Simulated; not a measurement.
**K2Se: a hydrostatic pressure series**

One table from this session's results is given with a row withheld; the runs are named, their logs left out.

Computed with an electronic-structure code (DFT r2SCAN, scalar-relativistic, plane waves, PAW, unless a step's input says otherwise).

2 further runs of the same task are left out: 2 set aside as unsound or not needed.

**The structure to begin with**

Symmetry: Fm-3m, No. 225, cubic system. The conventional cell has a = 7.676 Å, b = 7.676 Å, c = 7.676 Å, α = 90.00°, β = 90.00°, γ = 90.00°. K (site symmetry -43m) is surrounded by 4 Se at 3.32 Å. Around Se (site symmetry m-3m) lie 8 K at 3.32 Å.

Structure file:

```
CELL_PARAMETERS angstrom
0.00000 3.83800 3.83800
3.83800 0.00000 3.83800
3.83800 3.83800 0.00000
ATOMIC_POSITIONS crystal
K 0.25000 0.25000 0.25000
K 0.75000 0.75000 0.75000
Se 0.00000 0.00000 0.00000
```

This cell was relaxed beforehand with the same method: volume 37.69 Å³/atom, gap on the mesh 2.55 eV.

The first run:

The input, input.yaml:

```yaml
crystal:
  lattice:
    - [0.0, 3.8631886525, 3.8631886525]
    - [3.8631886525, 0.0, 3.8631886525]
    - [3.8631886525, 3.8631886525, 0.0]
  atoms:
    - { symbol: K, position: [0.25, 0.25, 0.25] }
    - { symbol: K, position: [0.75, 0.75, 0.75] }
    - { symbol: Se, position: [0.0, 0.0, 0.0] }
basis:
  ecutwfc: 500
kpoints:
  mp_grid: { grid: [6, 6, 6] }
hamiltonian:
  xc: r2scan
scf:
  occupations: { method: gaussian, width: 0.02 }
output:
  forces: true
  stress: true
  eigenvalues: true
relax:
  adjacent_minimum: "off"
  f_tol: 0.008
  max_steps: 50
  cell: { stress_tol: 0.08, p_target: -2.0 }
```

Steps of the session up to this table: Relaxing at -2 GPa; Seeking the band edges at -2 GPa; 2 GPa; Band edges over the zone at 2 GPa; Target pressure 5 GPa; The gap over the whole zone at 5 GPa; Target pressure 10 GPa; The gap over the whole zone at 10 GPa; Relaxing at 20 GPa; The gap over the whole zone at 20 GPa; 40 GPa; Band edges over the zone at 40 GPa.

One of the session's tables, all rows but one given; the rest of the session is left out.

Lengths are those of the vectors of the cell that was run:

```
P (GPa)  V (Å³/atom)  a (Å)  b (Å)  c (Å)  ΔH (eV/atom)
     -2        44.26  5.727  5.727  5.727        -0.507
      0        37.69  5.428  5.428  5.428         0.000
      2            ?      ?      ?      ?             ?
      5        31.29  5.101  5.101  5.101         1.062
     10        28.10  4.922  4.922  4.922         1.985
     20        24.40  4.695  4.695  4.695         3.611
     40        20.56  4.435  4.435  4.435         6.391
```

Q: Estimate the row for P (GPa) = 2 from the others.

Worked estimate for «V (Å³/atom)». A straight line through the neighbours (0, 37.69) and (5, 31.29) gives 37.69 + (31.29 − 37.69) × (2 − 0) / (5 − 0) = 35.13; a parabola fitted to 4 rows on both sides gives 34.85.

The run gave: V (Å³/atom): 34.34; a (Å): 5.262; b (Å): 5.262; c (Å): 5.262; ΔH (eV/atom): 0.449. In «V (Å³/atom)» the line misses by +0.79 and the parabola by +0.51.

ΔH is E + PV over the energy at zero pressure; a, b and c are the vectors of the computed cell.

Limits of these values: Other structures may take over in this range; these runs cannot find them.

Run times: 13 of the runs behind this (inputs of 3 atoms) took 4.8 to 25 s of wall time each (median 11 s), on one thread of Intel Xeon Platinum 8488C (Sapphire Rapids), where recorded. Among them: r2SCAN cell relaxation, 10 s. Some hosts were shared with other jobs. The program was a development build.
